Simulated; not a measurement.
Input and command of a calculation (plane waves; scalar-relativistic PAW potentials unless the input names others):

```yaml
crystal:
  lattice:
    - [5.6389755526, 0.0, 0.0]
    - [-2.8194877763, 4.8834960799, 0.0]
    - [0.0, 0.0, 5.4377811306]
  atoms:
    - { symbol: Sr, position: [0.0, 0.0, 0.0] }
    - { symbol: Bi, position: [0.3333333333, 0.6666666667, 0.5] }
    - { symbol: Bi, position: [0.6666666667, 0.3333333333, 0.5] }
    - { symbol: O, position: [0.6297335231, 0.0, 0.2820216416] }
    - { symbol: O, position: [0.0, 0.6297335231, 0.2820216416] }
    - { symbol: O, position: [0.3702664769, 0.3702664769, 0.2820216416] }
    - { symbol: O, position: [0.0, 0.3702664769, 0.7179783584] }
    - { symbol: O, position: [0.3702664769, 0.0, 0.7179783584] }
    - { symbol: O, position: [0.6297335231, 0.6297335231, 0.7179783584] }
basis:
  ecutwfc: 420
  ecutrho_ratio: 8
kpoints:
  mp_grid: { grid: [6, 6, 6] }
hamiltonian:
  xc: pbe
scf:
  occupations: { method: gaussian, width: 0.02 }
  mixing: { preconditioner: ldos }
output:
  forces: true
  eigenvalues: true
  stress: true
```

```bash
dft run input.yaml --threads 1 --pin off --max-ram 2560MiB --backend cpu --events-out ev --progress --plain --runs-dir out
```

Abridged log:
```
Basis set: ecut = 420 eV, 2935 PW (Γ), exchange–correlation on 108×108×108 points (8 copies of the dense FFT grid, shifted against one another)
Bands: 47, of which v1, the nominal top of the filled ones, is band 38 counted from 1 (37 counted from 0)
Symmetry: 12 space group operations
k-points: 34 of 216
SCF iter   1: F=—  HF=-31739.336552 eV  |F-HF|=—  |Δ(HF+E_count)|=         —  Δρ=2.28e-3  dr2=3.14e-3  ethr=1.77e-3  ⟨swp⟩=8.1  Hψ=7923  notcnv=0  defer=2
SCF iter   2: F=—  HF=-31739.343950 eV  |F-HF|=—  |Δ(HF+E_count)|=   7.40e-3  Δρ=1.82e-3  dr2=5.23e-3  ethr=4.13e-6  ⟨swp⟩=3.0  Hψ=3871  notcnv=0  defer=98
SCF iter   3: F=—  HF=-31739.342253 eV  |F-HF|=—  |Δ(HF+E_count)|=   1.70e-3  Δρ=6.42e-4  dr2=4.63e-4  ethr=4.13e-6  ⟨swp⟩=2.8  Hψ=2701  notcnv=0  defer=98
SCF iter   4: F=—  HF=-31739.342137 eV  |F-HF|=—  |Δ(HF+E_count)|=   1.16e-4  Δρ=2.24e-4  dr2=8.15e-5  ethr=6.09e-7  ⟨swp⟩=2.1  Hψ=2372  notcnv=0  defer=64
automatic band count: iteration 4 solves 46 bands in place of 47: the levels show a gap, and the empty bands left out lie too high to hold charge; the band table lists the bands solved (type scf.n_extra_bands for more)
SCF iter   5: F=—  HF=-31739.342141 eV  |F-HF|=—  |Δ(HF+E_count)|=   4.21e-6  Δρ=4.60e-5  dr2=2.74e-6  ethr=1.07e-7  ⟨swp⟩=2.0  Hψ=2101  notcnv=0  defer=64
SCF iter   6: F=-31739.342140 eV  HF=-31739.342140 eV  |F-HF|=3.07e-8  |Δ(HF+E_count)|=   3.41e-7  Δρ=7.74e-6  dr2=7.65e-8  ethr=1.32e-10  ⟨swp⟩=8.7  Hψ=9051  notcnv=0
SCF 1 converged in 6 iterations: F = -31739.342140 eV  dr2 = 7.65e-8
SCF converged after 6 iterations
Free energy (F): -31739.342140 eV
Harris-Foulkes:  -31739.342140 eV  (|F-HF|=3.07e-8)
Internal energy: -31739.342140 eV  (E = F + TS)
E sigma→0 (E₀):  -31739.342140 eV
Fermi energy:    6.344448 eV
--- Forces (eV/Å), atoms counted from 1 ---
  atom   1  Sr     0.00000000     0.00000000     0.00000000
  atom   2  Bi     0.00000000     0.00000000     0.00000000
  atom   3  Bi     0.00000000     0.00000000     0.00000000
  atom   4  O      0.00094383     0.00000000    -0.00113181
  atom   5  O     -0.00047191     0.00081738    -0.00113181
  atom   6  O     -0.00047191    -0.00081738    -0.00113181
  atom   7  O      0.00047191    -0.00081738     0.00113181
  atom   8  O     -0.00094383     0.00000000     0.00113181
  atom   9  O      0.00047191     0.00081738     0.00113181
--- Stress (GPa, compression-positive) ---
       -0.005700       0.000000       0.000000
        0.000000      -0.005700       0.000000
        0.000000       0.000000       0.021853
  P = ⅓ Tr σ = 0.0035 GPa (0.035 kbar)
```

Apart from outputs, empty bands and the relaxation, which only the reference makes, the input differs from a reference run on usual settings in scf.mixing.preconditioner: not typed → "ldos"; basis.ecutrho_ratio: not typed → 8. The reference, at the same geometry, ended its own course with pressure 0.00 GPa, largest force 0.001 eV/Å, gap on the mesh 1.19 eV. This run converged in 6 SCF iterations with an energy at zero smearing within 0.01 meV/atom of the reference's, pressure 0.00 GPa, largest force 0.001 eV/Å, gap on the mesh 1.19 eV.

The run took 16 s on 1 thread of Arm Neoverse V1 (shared host), peak memory 0.57 GiB.